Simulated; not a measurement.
Computed with DFT PBE, scalar-relativistic, plane waves, PAW. All cells share a 420 eV cutoff and Γ-centred k meshes spaced at most 0.3 Å⁻¹ (0.19 for metals, 2π included).

Temperature and zero-point effects are left out. The comparison covers the computed candidates alone. For metals, differences of a few meV/atom aren't resolved. Weakly bound directions are ill-defined at this level, which has no dispersion term (ZrS2 P-3m1). No run is spin-polarised.

4 distinct structures were compared, and only named types are asked about.

Question: Which is lower for ZrS₂, the MoSi2 (C11b) or the cadmium iodide structure, and by how much?

Answer: The cadmium iodide structure, by 324 meV/atom. It takes 26.5 Å³/atom against 16.6.

Time and hardware: 7 of the runs behind this (PBE cell relaxation) needed 1.4 s to 5.6 min of wall time each (median 60 s), on 1 to 4 threads of Intel Xeon 6975P-C (Granite Rapids), where recorded. Some shared hosts; development build.
